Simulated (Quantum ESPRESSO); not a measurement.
Write the native input for Quantum ESPRESSO 7.5 that does the following.

```yaml
Task: single point
Functional: PBEsol
Potentials_or_basis: GBRV 1.5 PBEsol
Cutoff: 762 eV
Density_cutoff: 6095 eV
k_mesh: 9 × 9 × 8
Occupations: fermi-dirac, width 0.05 eV
Spin: no spin polarisation
Mixing_beta: 0.5
Most_SCF_iterations: 120
SCF_threshold: 4e-10 Ry
```

TaRu:

```
Ta Ru
1.0
     3.05300    0.00000    0.00000
     0.00000    3.05300    0.00000
     0.00000    0.00000    3.38900
Ta Ru
1 1
Direct
  0.50184 0.50885 0.48468
  0.00102 0.99335 0.99641
```

The cell isn't the ideal one: atoms moved at random, drawn with an rms of 0.05 Å.

One way to write it, as run:

pw.in

```
&CONTROL
  calculation = 'scf'
  prefix = 'pwscf'
  outdir = './tmp'
  pseudo_dir = './pseudo'
  tprnfor = .true.
  tstress = .true.
  disk_io = 'nowf'
/
&SYSTEM
  ibrav = 0
  nat = 2
  ntyp = 2
  ecutwfc = 56
  ecutrho = 448
  nbnd = 22
  occupations = 'smearing'
  smearing = 'fd'
  degauss = 0.00367493
/
&ELECTRONS
  conv_thr = 4d-10
  electron_maxstep = 120
  mixing_beta = 0.5
/
ATOMIC_SPECIES
Ta   180.9479 ta_pbesol_v1.uspp.F.UPF
Ru   101.0700 ru_pbesol_v1.2.uspp.F.UPF
CELL_PARAMETERS angstrom
   3.0530000000    0.0000000000    0.0000000000
   0.0000000000    3.0530000000    0.0000000000
   0.0000000000    0.0000000000    3.3890000000
ATOMIC_POSITIONS crystal
Ta     0.5018360000    0.5088510000    0.4846810000
Ru     0.0010170000   -0.0066490000   -0.0035920000
K_POINTS automatic
9 9 8 0 0 0
```

Potentials or basis: GBRV 1.5 PBEsol.

The run is started by

```sh
$ OMP_NUM_THREADS=1 mpirun -n 2 pw.x -nk 2 -in pw.in > pw.out
```

Results of the run:

```
Pressure               : -5.1 GPa
Largest force          : 0.303 eV/Å
Band gap on the k mesh : none (metal or under the smearing width)
```

Run time: 64 s on 2 MPI ranks on Arm Neoverse V2, with other jobs on the host, peak memory 0.48 GiB a rank.
